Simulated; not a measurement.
Crystal: SrAs2Pd2.

```
Pd Sr As
1.0
    -2.19903    2.19903    5.15455
     2.19903   -2.19903    5.15455
     2.19903    2.19903   -5.15455
Pd Sr As
2 1 2
Direct
  0.25000 0.75000 0.50000
  0.75000 0.25000 0.50000
  0.00000 0.00000 0.00000
  0.37621 0.37621 0.00000
  0.62379 0.62379 0.00000
```

The cell is a database's computed one.

Program: an electronic-structure code. Alike in all runs: task band structure; potentials or basis built-in PAW; no spin polarisation; cell as given; k mesh 9 × 9 × 9; smearing fermi-dirac 0.05 eV.

Q: Order these runs on this cell by their pressure, lowest first.
A. level revPBE; cutoff (eV) 420
B. level r2SCAN; cutoff (eV) 500
C. level BLYP; cutoff (eV) 420

A: B (-0.2 GPa), A (3.8 GPa), C (7.9 GPa).

Caveats: the PAW data sets come from PBE, with cores solved anew for the run's functional, which leaves a small shift of forces and pressure.

Runs at the PBE level aren't shown here.

Time and hardware: 3 timed runs behind this (inputs of 5 atoms) took 7.3 to 12 s of wall time each, on 2 threads of AMD EPYC 9R45 (Zen 5). The hosts were shared with other jobs. The program was a development build.
